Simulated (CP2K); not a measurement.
# NiPt (P4/mmm) in CP2K: notebook, part 2 of 3

CP2K 2026.2.

**3. Single point, PBEsol**

nipt_scf.inp

```
&GLOBAL
  PROJECT nipt_scf
  RUN_TYPE ENERGY_FORCE
  PRINT_LEVEL LOW
&END GLOBAL
&FORCE_EVAL
  METHOD QS
  STRESS_TENSOR ANALYTICAL
  &DFT
    BASIS_SET_FILE_NAME BASIS_MOLOPT
    POTENTIAL_FILE_NAME GTH_POTENTIALS
    &MGRID
      CUTOFF 600
      REL_CUTOFF 60
      NGRIDS 5
    &END MGRID
    &QS
      METHOD GPW
      EPS_DEFAULT 1.0E-9
    &END QS
    &KPOINTS
      SCHEME MONKHORST-PACK 4 8 6
      GAMMA_CENTERED T
      SYMMETRY T
      SYMMETRY_BACKEND SPGLIB
    &END KPOINTS
    &SCF
      SCF_GUESS ATOMIC
      EPS_SCF 1.0E-6
      MAX_SCF 100
      ADDED_MOS 26
      CHOLESKY OFF
      EPS_EIGVAL 1.0E-7
      &DIAGONALIZATION ON
        ALGORITHM STANDARD
      &END DIAGONALIZATION
      &MIXING ON
        METHOD BROYDEN_MIXING
        ALPHA 0.4
        BETA 1.5
        NBUFFER 8
      &END MIXING
      &SMEAR ON
        METHOD FERMI_DIRAC
        ELECTRONIC_TEMPERATURE [K] 580.226
      &END SMEAR
    &END SCF
    &XC
      &XC_FUNCTIONAL
        &GGA_X_PBE_SOL
        &END GGA_X_PBE_SOL
        &GGA_C_PBE_SOL
        &END GGA_C_PBE_SOL
      &END XC_FUNCTIONAL
    &END XC
    &PRINT
      &KPOINTS ON
      &END KPOINTS
      &MULLIKEN ON
      &END MULLIKEN
      &MO ON
        ENERGIES T
        OCCUPATION_NUMBERS T
        &EACH
          QS_SCF 0
        &END EACH
        ADD_LAST NUMERIC
      &END MO
    &END PRINT
  &END DFT
  &SUBSYS
    &CELL
      ABC 5.4198795882 2.7099397941 3.5783200000
      ALPHA_BETA_GAMMA 90.0000000000 90.0000000000 90.0000000000
      PERIODIC XYZ
    &END CELL
    &COORD
      SCALED
      Pt  0.0000000000 0.0000000000 0.0000000000
      Pt  0.5000000000 0.0000000000 0.0000000000
      Ni  0.2500000000 0.5000000000 0.5000000000
      Ni  0.7500000000 0.5000000000 0.5000000000
    &END COORD
    &KIND Pt
      BASIS_SET DZVP-MOLOPT-SR-GTH-q18
      POTENTIAL GTH-PBE-q18
    &END KIND
    &KIND Ni
      BASIS_SET DZVP-MOLOPT-SR-GTH-q18
      POTENTIAL GTH-PBE-q18
    &END KIND
    &PRINT
      &ATOMIC_COORDINATES ON
      &END ATOMIC_COORDINATES
      &CELL ON
      &END CELL
      &SYMMETRY ON
      &END SYMMETRY
    &END PRINT
  &END SUBSYS
  &PRINT
    &FORCES ON
    &END FORCES
    &STRESS_TENSOR ON
    &END STRESS_TENSOR
  &END PRINT
&END FORCE_EVAL
```

Potentials or basis: GTH_POTENTIALS Pt GTH-PBE-q18, Ni GTH-PBE-q18; DZVP-MOLOPT-SR-GTH basis.

Run with:

```sh
$ OMP_NUM_THREADS=1 cp2k.psmp -i nipt_scf.inp -o nipt_scf.out
```

nipt_scf.out:

```text

 CP2K| version string:                                       CP2K version 2026.2
 CP2K| Input file name                                              nipt_scf.inp

 GLOBAL| Force Environment number                                              1
 GLOBAL| Basis set file name                                        BASIS_MOLOPT
 GLOBAL| Potential file name                                      GTH_POTENTIALS
 GLOBAL| MM Potential file name                                     MM_POTENTIAL
 GLOBAL| Coordinate file name                                      __STD_INPUT__
 GLOBAL| Method name                                                        CP2K
 GLOBAL| Project name                                                   nipt_scf
 GLOBAL| Run type                                                   ENERGY_FORCE
 GLOBAL| FFT library                                                       FFTW3
[... 6 lines left out ...]
 GLOBAL| Total number of message passing processes                             1
 GLOBAL| Number of threads for this process                                    1
 GLOBAL| CPU model name                          Intel(R) Xeon(R) Platinum 8488C

 CELL| Volume [angstrom^3]:                                            52.556745
 CELL| Vector a [angstrom]:       5.420     0.000     0.000   |a| =     5.419880
 CELL| Vector b [angstrom]:       0.000     2.710     0.000   |b| =     2.709940
 CELL| Vector c [angstrom]:       0.000     0.000     3.578   |c| =     3.578320
 CELL| Angle (b,c), alpha [degree]:                                    90.000000
 CELL| Angle (a,c), beta  [degree]:                                    90.000000
 CELL| Angle (a,b), gamma [degree]:                                    90.000000
 CELL| Numerically orthorhombic:                                             YES
 CELL| Periodicity                                                           XYZ

 CELL_REF| Volume [angstrom^3]:                                        52.556745
 CELL_REF| Vector a [angstrom     5.420     0.000     0.000   |a| =     5.419880
 CELL_REF| Vector b [angstrom     0.000     2.710     0.000   |b| =     2.709940
 CELL_REF| Vector c [angstrom     0.000     0.000     3.578   |c| =     3.578320
 CELL_REF| Angle (b,c), alpha [degree]:                                90.000000
 CELL_REF| Angle (a,c), beta  [degree]:                                90.000000
 CELL_REF| Angle (a,b), gamma [degree]:                                90.000000
 CELL_REF| Numerically orthorhombic:                                         YES
 CELL_REF| Periodicity                                                       XYZ

[... 8 lines left out ...]
 TOTAL NUMBERS AND MAXIMUM NUMBERS

  Total number of            - Atomic kinds:                                   2
                             - Atoms:                                          4
                             - Shell sets:                                     4
                             - Shells:                                        32
                             - Primitive Cartesian functions:                 24
                             - Cartesian basis functions:                    124
                             - Spherical basis functions:                    104

  Maximum angular momentum of- Orbital basis functions:                        3
                             - Local part of the GTH pseudopotential:          2
                             - Non-local part of the GTH pseudopotential:      5

 MODULE QUICKSTEP: ATOMIC COORDINATES IN ANGSTROM

   Atom Kind Element         X             Y             Z       Z(eff)     Mass
      1    1 Pt   78      0.000000      0.000000      0.000000  18.0000 195.0840
      2    1 Pt   78      2.709940      0.000000      0.000000  18.0000 195.0840
      3    2 Ni   28      1.354970      1.354970      1.789160  18.0000  58.6934
      4    2 Ni   28      4.064910      1.354970      1.789160  18.0000  58.6934

 Crystal Symmetry Information
[... 81 lines left out ...]
 BRILLOUIN|    40           0.00521        0.00000        0.50000        0.50000
 [... further k-points ...]
 *******************************************************************************

 Extrapolation method: initial_guess

 Number of electrons:                                                         72
 Number of occupied orbitals:                                                 36
 Number of molecular orbitals:                                                62

 Number of orbital functions:                                                104
 Number of independent orbital functions:                                    104

 SCF WAVEFUNCTION OPTIMIZATION

  Step     Update method      Time    Convergence         Total energy    Change
  ------------------------------------------------------------------------------
     1 NoMix/Diag. 0.40E+00    2.7     1.50265247      -579.5955661040 -5.80E+02
     2 Broy./Diag. 0.40E+00    2.8     0.50919260      -574.5760289244  5.02E+00
     3 Broy./Diag. 0.40E+00    3.0     0.38091495      -589.7700999134 -1.52E+01
     4 Broy./Diag. 0.40E+00    3.2     0.08699254      -578.1885128983  1.16E+01
     5 Broy./Diag. 0.40E+00    3.0     0.02371544      -578.9601812359 -7.72E-01
     6 Broy./Diag. 0.40E+00    2.8     0.00834326      -578.0169824908  9.43E-01
     7 Broy./Diag. 0.40E+00    3.1     0.00264666      -578.3221292334 -3.05E-01
     8 Broy./Diag. 0.40E+00    3.1     0.00068042      -578.3545158067 -3.24E-02
     9 Broy./Diag. 0.40E+00    3.1     0.00054785      -578.3598575216 -5.34E-03
    10 Broy./Diag. 0.40E+00    2.9     0.00072216      -578.3572459740  2.61E-03
    11 Broy./Diag. 0.40E+00    3.0     0.00031601      -578.3576444562 -3.98E-04
    12 Broy./Diag. 0.40E+00    3.2     0.00003972      -578.3578997393 -2.55E-04
    13 Broy./Diag. 0.40E+00    3.2     0.00001672      -578.3578674036  3.23E-05
    14 Broy./Diag. 0.40E+00    3.2     0.00001048      -578.3577722880  9.51E-05
    15 Broy./Diag. 0.40E+00    3.3     0.00000227      -578.3577626338  9.65E-06
    16 Broy./Diag. 0.40E+00    2.9     0.00000092      -578.3577993906 -3.68E-05

  *** SCF run converged in    16 steps ***

  Electronic density on regular grids:        -71.9999999780        0.0000000220
  Core density on regular grids:               71.9999999720       -0.0000000280
  Total charge density on r-space grids:       -0.0000000060
  Total charge density g-space grids:          -0.0000000060

  Overlap energy of the core charge distribution:               0.00000000011218
  Self energy of the core charge distribution:               -887.87320748029776
  Core Hamiltonian energy:                                    226.87089791551432
  Hartree energy:                                             139.23283084474761
  Exchange-correlation energy:                                -56.58584375959121
  Electronic entropic energy:                                  -0.00247691120983
  Fermi energy:                                                 0.52679602718535

  Total energy:                                              -578.35779939060194
  Total energy (extrapolated to T->0):                       -578.35656093499699

 MO| EIGENVALUES AND OCCUPATION NUMBERS FOR K POINT 1
 MO|
 MO|  Index      Eigenvalue [a.u.]        Eigenvalue [eV]             Occupation
 MO|      1              -3.346248             -91.056032               2.000000
 MO|      2              -3.346167             -91.053845               2.000000
 MO|      3              -3.077778             -83.750609               2.000000
 MO|      4              -3.077416             -83.740741               2.000000
 MO|      5              -1.756066             -47.784975               2.000000
 MO|      6              -1.755935             -47.781424               2.000000
[... 938 lines left out ...]
 MO|     61               1.748447              47.577656               0.000000
 MO|     62               1.762231              47.952734               0.000000
 MO| Sum:                                                              73.747687
 MO| E(Fermi):            0.526796 a.u.         14.334849 eV

 [... the levels of further k-points ...]

 !-----------------------------------------------------------------------------!
                     Mulliken Population Analysis

 #  Atom  Element  Kind  Atomic population                           Net charge
       1     Pt       1         17.806446                              0.193554
       2     Pt       1         17.806445                              0.193555
       3     Ni       2         18.193554                             -0.193554
       4     Ni       2         18.193554                             -0.193554
 # Total charge                             72.000000                  0.000000

 !-----------------------------------------------------------------------------!

 ENERGY| Total FORCE_EVAL ( QS ) energy [hartree]           -578.357819264728960

 FORCES| Atomic forces [hartree/bohr]
 FORCES|   Atom     x               y               z               |f|
 FORCES|      1  9.25841112E-09  9.96196666E-09  9.79686702E-09   1.67611921E-08
 FORCES|      2 -1.03829578E-08  9.91131731E-09  9.90063341E-09   1.74373898E-08
 FORCES|      3  9.48705675E-08 -5.08594325E-08  5.54759427E-08   1.21097839E-07
 FORCES|      4 -9.21376658E-08 -5.08868005E-08  5.54310024E-08   1.18959707E-07
 FORCES| Sum     1.60835500E-09 -8.18729490E-08  1.30604445E-07
 FORCES| Total atomic force                                       1.54153455E-07

 STRESS| Analytical stress tensor [bar]
 STRESS|                        x                   y                   z
 STRESS|      x       -5.00950791325E+04  -3.84463610037E-05   1.62567555308E-04
 STRESS|      y       -3.84463610037E-05  -5.00950327698E+04  -2.17045579784E-02
 STRESS|      z        1.62567555308E-04  -2.17045579784E-02  -6.84208259835E+04
 STRESS| 1/3 Trace                                            -5.62036459619E+04
 STRESS| Determinant                                          -1.71703063853E+14

 STRESS| Eigenvectors and eigenvalues of the analytical stress tensor [bar]
 STRESS|                        1                   2                   3
 STRESS| Eigenvalues  -6.84208259835E+04  -5.00950791325E+04  -5.00950327697E+04
 STRESS|      x          -0.000000008871      0.999999656171     -0.000829251126
 STRESS|      y           0.000001184372      0.000829251126      0.999999656171
 STRESS|      z           0.999999999999      0.000000007889     -0.000001184379
```

It took 61 s on 1 thread of Intel Xeon Platinum 8488C (Sapphire Rapids), shared host; peak memory 0.47 GiB.

Results:

```yaml
Free_energy: -15737.9166 eV
Pressure: -5.6 GPa
Band_gap_on_the_k_mesh: none (metal or under the smearing width)
Mulliken_charges: Pt +0.19; Ni -0.19 e
```

Stress tensor (GPa, compression positive):
```
-5.01  0.00  0.00
 0.00 -5.01  0.00
 0.00  0.00 -6.84
```

Caveat: Mulliken charges move with the basis; the potentials were made for another functional, which shifts forces and pressure; the basis of atomic orbitals isn't converged, which shifts pressures, moduli and gaps.

**4. Single point, PBEsol, collinear spin, ferrimagnetic start**

Changes to nipt_scf.inp since step 3:

```diff
@@ -11,2 +11,4 @@
     POTENTIAL_FILE_NAME GTH_POTENTIALS
+    UKS T
+    MULTIPLICITY 1
     &MGRID
@@ -29,4 +31,4 @@
       EPS_SCF 1.0E-6
-      MAX_SCF 100
-      ADDED_MOS 26
+      MAX_SCF 150
+      ADDED_MOS 26 26
       CHOLESKY OFF
@@ -37,6 +39,6 @@
       &MIXING ON
-        METHOD BROYDEN_MIXING
+        METHOD PULAY_MIXING
         ALPHA 0.4
         BETA 1.5
-        NBUFFER 8
+        NBUFFER 6
       &END MIXING
@@ -49,6 +51,5 @@
       &XC_FUNCTIONAL
-        &GGA_X_PBE_SOL
-        &END GGA_X_PBE_SOL
-        &GGA_C_PBE_SOL
-        &END GGA_C_PBE_SOL
+        &PBE
+          PARAMETRIZATION PBESOL
+        &END PBE
       &END XC_FUNCTIONAL
@@ -80,4 +81,4 @@
       Pt  0.5000000000 0.0000000000 0.0000000000
-      Ni  0.2500000000 0.5000000000 0.5000000000
-      Ni  0.7500000000 0.5000000000 0.5000000000
+      Ni1 0.2500000000 0.5000000000 0.5000000000
+      Ni2 0.7500000000 0.5000000000 0.5000000000
     &END COORD
@@ -87,5 +88,13 @@
     &END KIND
-    &KIND Ni
+    &KIND Ni1
+      ELEMENT Ni
       BASIS_SET DZVP-MOLOPT-SR-GTH-q18
       POTENTIAL GTH-PBE-q18
+      MAGNETIZATION 1.0
+    &END KIND
+    &KIND Ni2
+      ELEMENT Ni
+      BASIS_SET DZVP-MOLOPT-SR-GTH-q18
+      POTENTIAL GTH-PBE-q18
+      MAGNETIZATION -0.5
     &END KIND
```

Run with:

```sh
$ OMP_NUM_THREADS=1 cp2k.psmp -i nipt_scf.inp -o nipt_scf.out
```

It took 5.2 min on 1 thread of Intel Xeon Platinum 8488C (Sapphire Rapids), shared host; peak memory 0.64 GiB.

Results (log left out):

* Free energy: -15737.9171 eV
* Pressure: -5.6 GPa
* Band gap on the k mesh: none (metal or under the smearing width)
* Net moment: 0.00 μB per cell
* Absolute moment: 0.00 μB per cell
* Mulliken charges: Pt +0.19; Ni -0.19 e

Stress tensor (GPa, compression positive):
```
-5.01  0.00  0.00
 0.00 -5.01  0.00
 0.00  0.00 -6.84
```

Levels at points of the mesh, in eV from the Fermi level:
Spin up:
```
           k point  band 34  band 35  band 36  band 37  band 38  band 39
(0.00, 0.00, 0.00)    -0.75     0.09     0.31     0.31     0.65     2.39
(0.00, 0.00, 0.50)    -0.55    -0.50    -0.47    -0.28     0.00     0.16
(0.00, 0.50, 0.00)     0.36     0.36     0.65     0.92     1.49     1.49
(0.00, 0.50, 0.50)    -0.21     0.00     0.16     0.28     0.93     5.25
(0.50, 0.00, 0.00)    -0.82    -0.62    -0.62    -0.13    -0.13     6.25
(0.50, 0.00, 0.50)    -0.29    -0.15    -0.15    -0.15    -0.15    -0.11
(0.50, 0.50, 0.00)    -0.40    -0.11    -0.11     1.12     1.12     2.45
(0.50, 0.50, 0.50)    -0.33     0.05     0.05     3.92     3.92     3.93
```
Spin down:
```csv
k point,band 32,band 33,band 34,band 35,band 36,band 37,band 38,band 39,band 40,band 41
"(0.00, 0.00, 0.00)",-1.32,-1.13,-0.75,0.09,0.31,0.31,0.65,2.39,2.92,11.19
"(0.00, 0.00, 0.50)",-1.30,-0.73,-0.55,-0.50,-0.47,-0.28,0.00,0.16,0.28,5.25
"(0.00, 0.50, 0.00)",-0.21,0.20,0.36,0.36,0.65,0.92,1.49,1.49,2.39,8.02
"(0.00, 0.50, 0.50)",-0.47,-0.28,-0.21,0.00,0.16,0.28,0.93,5.25,7.16,7.18
"(0.50, 0.00, 0.00)",-1.63,-0.82,-0.82,-0.62,-0.62,-0.13,-0.13,6.25,6.25,6.82
"(0.50, 0.00, 0.50)",-1.80,-0.29,-0.29,-0.15,-0.15,-0.15,-0.15,-0.11,-0.11,10.46
"(0.50, 0.50, 0.00)",-0.62,-0.40,-0.40,-0.11,-0.11,1.12,1.12,2.45,2.45,11.77
"(0.50, 0.50, 0.50)",-1.27,-0.33,-0.33,0.05,0.05,3.92,3.92,3.93,3.93,5.38
```

Caveat: Mulliken charges move with the basis; the potentials were made for another functional, which shifts forces and pressure; the basis of atomic orbitals isn't converged, which shifts pressures, moduli and gaps.

(Continued in part 3 of 3.)
